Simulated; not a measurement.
Input, command and steps of a relaxation.

```yaml
crystal:
  lattice:
    - [3.847020244, 0.0, 0.0]
    - [0.0, 3.847020244, 0.0]
    - [0.0, 0.0, 5.7441761863]
  atoms:
    - { symbol: Rb, position: [0.0, 0.0, 0.069670377] }
    - { symbol: Nb, position: [0.5, 0.5, 0.5555915367] }
    - { symbol: O, position: [0.5, 0.5, 0.8670283394] }
    - { symbol: O, position: [0.5, 0.0, 0.4660548734] }
    - { symbol: O, position: [0.0, 0.5, 0.4660548734] }
basis:
  ecutwfc: 420
kpoints:
  mp_grid: { grid: [8, 8, 6] }
hamiltonian:
  xc: pbe
  dispersion: d3bj
scf:
  occupations: { method: gaussian, width: 0.02 }
output:
  forces: true
  stress: true
  eigenvalues: true
relax:
  adjacent_minimum: "off"
  f_tol: 0.005
  max_steps: 50
  cell: { stress_tol: 0.05 }
```

```bash
dft run input.yaml --threads 1 --pin off --max-ram 2560MiB --backend cpu --events-out ev --progress --plain --runs-dir out
```

Computed with DFT PBE+D3(BJ), scalar-relativistic, plane waves, PAW.

Of 10 frames 10 are shown, positions in Å and forces in eV/Å; the SCF threshold varies from step to step. Steps run on the plane waves of an earlier cell, with a Pulay correction in the pressure. The basis is chosen afresh for the last frame, the zero of the energies, and at times for earlier ones too; energy and pressure step there, also at an unchanged geometry. The mark taken_back stands on steps that the optimiser undid.

```xyz
5
Lattice="3.8470 0.0000 0.0000 0.0000 3.8470 0.0000 0.0000 0.0000 5.7442" Properties=species:S:1:pos:R:3:forces:R:3 pbc="T T T" step=1 free_energy_over_end_meV_per_atom=3.86 pressure_GPa=-1.81
Rb    0.0000    0.0000    0.4002    0.0000    0.0000   -0.0038
Nb    1.9235    1.9235    3.1914    0.0000    0.0000    0.0025
O     1.9235    1.9235    4.9804    0.0000    0.0000   -0.0033
O     1.9235    0.0000    2.6771    0.0000    0.0000    0.0024
O     0.0000    1.9235    2.6771    0.0000    0.0000    0.0024
5
Lattice="3.8235 0.0000 0.0000 0.0000 3.8235 0.0000 0.0000 0.0000 5.5663" Properties=species:S:1:pos:R:3:forces:R:3 pbc="T T T" step=2 free_energy_over_end_meV_per_atom=-0.66 pressure_GPa=0.60
Rb    0.0000    0.0000    0.3561    0.0000    0.0000    0.0329
Nb    1.9117    1.9117    3.1001    0.0000    0.0000   -0.2521
O     1.9117    1.9117    4.8861    0.0000    0.0000    0.0395
O     1.9117    0.0000    2.5763    0.0000    0.0000    0.0898
O     0.0000    1.9117    2.5763    0.0000    0.0000    0.0898
5
Lattice="3.8321 0.0000 0.0000 0.0000 3.8321 0.0000 0.0000 0.0000 5.5951" Properties=species:S:1:pos:R:3:forces:R:3 pbc="T T T" step=3 free_energy_over_end_meV_per_atom=-0.79 pressure_GPa=0.04
Rb    0.0000    0.0000    0.3731    0.0000    0.0000   -0.0229
Nb    1.9160    1.9160    3.1078    0.0000    0.0000   -0.0288
O     1.9160    1.9160    4.8954    0.0000    0.0000   -0.0081
O     1.9160    0.0000    2.5942    0.0000    0.0000    0.0301
O     0.0000    1.9160    2.5942    0.0000    0.0000    0.0301
5
Lattice="3.8352 0.0000 0.0000 0.0000 3.8352 0.0000 0.0000 0.0000 5.5858" Properties=species:S:1:pos:R:3:forces:R:3 pbc="T T T" step=4 free_energy_over_end_meV_per_atom=-0.88 pressure_GPa=-0.03
Rb    0.0000    0.0000    0.3657    0.0000    0.0000   -0.0094
Nb    1.9176    1.9176    3.1020    0.0000    0.0000   -0.0259
O     1.9176    1.9176    4.8894    0.0000    0.0000   -0.0020
O     1.9176    0.0000    2.5926    0.0000    0.0000    0.0187
O     0.0000    1.9176    2.5926    0.0000    0.0000    0.0187
5
Lattice="3.8405 0.0000 0.0000 0.0000 3.8405 0.0000 0.0000 0.0000 5.5531" Properties=species:S:1:pos:R:3:forces:R:3 pbc="T T T" step=5 free_energy_over_end_meV_per_atom=-1.09 pressure_GPa=0.02
Rb    0.0000    0.0000    0.3525    0.0000    0.0000   -0.0004
Nb    1.9202    1.9202    3.0809    0.0000    0.0000    0.0072
O     1.9202    1.9202    4.8679    0.0000    0.0000    0.0039
O     1.9202    0.0000    2.5809    0.0000    0.0000   -0.0053
O     0.0000    1.9202    2.5809    0.0000    0.0000   -0.0053
5
Lattice="3.8423 0.0000 0.0000 0.0000 3.8423 0.0000 0.0000 0.0000 5.5456" Properties=species:S:1:pos:R:3:forces:R:3 pbc="T T T" step=6 free_energy_over_end_meV_per_atom=-1.10 pressure_GPa=-0.11 taken_back
Rb    0.0000    0.0000    0.3514    0.0000    0.0000   -0.0018
Nb    1.9211    1.9211    3.0767    0.0000    0.0000    0.0127
O     1.9211    1.9211    4.8644    0.0000    0.0000   -0.0360
O     1.9211    0.0000    2.5761    0.0000    0.0000    0.0126
O     0.0000    1.9211    2.5761    0.0000    0.0000    0.0126
5
Lattice="3.8411 0.0000 0.0000 0.0000 3.8411 0.0000 0.0000 0.0000 5.5494" Properties=species:S:1:pos:R:3:forces:R:3 pbc="T T T" step=7 free_energy_over_end_meV_per_atom=-1.11 pressure_GPa=0.00
Rb    0.0000    0.0000    0.3516    0.0000    0.0000    0.0002
Nb    1.9205    1.9205    3.0789    0.0000    0.0000    0.0013
O     1.9205    1.9205    4.8659    0.0000    0.0000   -0.0011
O     1.9205    0.0000    2.5789    0.0000    0.0000   -0.0002
O     0.0000    1.9205    2.5789    0.0000    0.0000   -0.0002
5
Lattice="3.8411 0.0000 0.0000 0.0000 3.8411 0.0000 0.0000 0.0000 5.5494" Properties=species:S:1:pos:R:3:forces:R:3 pbc="T T T" step=8 free_energy_over_end_meV_per_atom=0.09 pressure_GPa=-0.15
Rb    0.0000    0.0000    0.3516    0.0000    0.0000    0.0004
Nb    1.9205    1.9205    3.0789    0.0000    0.0000    0.0019
O     1.9205    1.9205    4.8659    0.0000    0.0000   -0.0021
O     1.9205    0.0000    2.5789    0.0000    0.0000   -0.0001
O     0.0000    1.9205    2.5789    0.0000    0.0000   -0.0001
5
Lattice="3.8447 0.0000 0.0000 0.0000 3.8447 0.0000 0.0000 0.0000 5.5083" Properties=species:S:1:pos:R:3:forces:R:3 pbc="T T T" step=9 free_energy_over_end_meV_per_atom=-0.22 pressure_GPa=0.00
Rb    0.0000    0.0000    0.3411    0.0000    0.0000   -0.0019
Nb    1.9223    1.9223    3.0538    0.0000    0.0000   -0.0007
O     1.9223    1.9223    4.8401    0.0000    0.0000    0.0012
O     1.9223    0.0000    2.5596    0.0000    0.0000    0.0007
O     0.0000    1.9223    2.5596    0.0000    0.0000    0.0007
5
Lattice="3.8447 0.0000 0.0000 0.0000 3.8447 0.0000 0.0000 0.0000 5.5083" Properties=species:S:1:pos:R:3:forces:R:3 pbc="T T T" step=10 free_energy_over_end_meV_per_atom=0.00 pressure_GPa=-0.02
Rb    0.0000    0.0000    0.3411    0.0000    0.0000   -0.0018
Nb    1.9223    1.9223    3.0538    0.0000    0.0000   -0.0006
O     1.9223    1.9223    4.8401    0.0000    0.0000    0.0009
O     1.9223    0.0000    2.5596    0.0000    0.0000    0.0007
O     0.0000    1.9223    2.5596    0.0000    0.0000    0.0007
```

The run took 110 s on 1 thread of Arm Neoverse V2, on a shared host, peak memory 0.39 GiB.